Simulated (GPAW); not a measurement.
Runs of GPAW 26.7.0 on Cd. All rows change the cell; the cell of one of them follows. The typed cell holds 1 atom: a = 3.176 Å, b = 3.157 Å, c = 3.063 Å, α = 60.13°, β = 58.30°, γ = 62.88°. This isn't the form of Cd at room conditions, which is hcp.

```tsv
task	level	potentials or basis	cell	optimizer	fmax	max steps	gap on the mesh (eV)	pressure (GPa)
single point	PBEsol+D3	PAW data sets generated in the run's folder for this functional, pw	cell sheared at random, sigma 0.03, atoms nudged by 0.01 Å	-	-	-	none	-4.1
single point	PBE	GPAW PAW data sets (gpaw-data 1.2.1), pw	cell sheared at random, sigma 0.03, atoms nudged by 0.01 Å	-	-	-	none	(a)
electron localisation function	C09-vdW	GPAW PAW data sets (gpaw-data 1.2.1), pw	cell sheared at random, sigma 0.03, atoms nudged by 0.01 Å	-	-	-	none	-
relaxation of cell and atoms	AM05	PAW data sets generated in the run's folder for this functional, pw	relaxed from: cell sheared at random, sigma 0.03, atoms nudged by 0.01 Å	BFGS	0.05 eV/Å	100	none	0.1
```

Alike in all rows: no spin polarisation; k mesh 10 × 10 × 11; cutoff (eV) 600; smearing fermi-dirac 0.05 eV.

Q: Fill in the values left out.

A: (a) 1.8.

Caveats: pairwise dispersion overbinds metals, which lowers pressure and volume (some runs); the PAW data sets were made with another functional, which shifts forces and pressure a little (some runs); the real-space grid changes only in steps as the cell moves (some runs).

A k mesh can miss the band edges, and the runs leave out spin-orbit coupling on Cd.

A gap of «none» marks a metal or a gap under the smearing width.

Run times: 4 timed runs behind this took 73 s to 30 min of wall time each, on one thread of Arm Neoverse V2 or Intel Xeon Platinum 8259CL (Skylake/Cascade Lake). Among them: PBEsol+D3 single point, 73 s; PBE single point, 74 s; AM05 cell relaxation, 30 min. Each time covers all that its run computed. The hosts were shared, so the times are rough.
